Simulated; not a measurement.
A run of the program is set up as follows.

File input.yaml:

```yaml
crystal:
  lattice:
    - [2.1609687617, 1.2476358963, 10.5855712543]
    - [-2.1609687617, 1.2476358963, 10.5855712543]
    - [0.0, -2.4952717926, 10.5855712543]
  atoms:
    - { symbol: Bi, position: [0.39172124, 0.39172124, 0.39172124] }
    - { symbol: Bi, position: [0.60827876, 0.60827876, 0.60827876] }
    - { symbol: Te, position: [0.78040487, 0.78040487, 0.78040487] }
    - { symbol: Te, position: [0.21959513, 0.21959513, 0.21959513] }
    - { symbol: Se, position: [0.0, 0.0, 0.0] }
hamiltonian:
  xc: pbe
  pseudopotentials: { kind: paw }
kpoints:
  mp_grid: { grid: [7, 7, 7] }
scf:
  occupations: { method: gaussian, width: 0.014 }
output:
  forces: true
  stress: true
  eigenvalues: true
  write_density: true
  write_potential: true
  elf: true
  volumetric_format: npy
```

Potentials or basis: built-in PAW.

Run with:

```bash
$ dft run input.yaml --threads 2 --pin off --max-ram 5632MiB --backend cpu --events-out ev --progress --plain --runs-dir out
```

(1) Predict the largest force.

(2) Predict the band gap on the k mesh.

Results:

(1) 0.139 eV/Å.

(2) 0.47 eV, direct.

Caveat: odd divisions of the mesh miss points on the zone boundary, where band edges often lie, so the gap on the mesh can be too wide; spin-orbit coupling is left out, which as a rule narrows the gap of such compounds by several tenths of an eV.

Timing: the PBE single point behind this (5 atoms in its input) took 22 s of wall time on 2 threads of Intel Xeon at 2.5 GHz (Skylake/Cascade Lake), with a peak memory of 0.66 GiB. The host was shared with other jobs. The program was a development build.
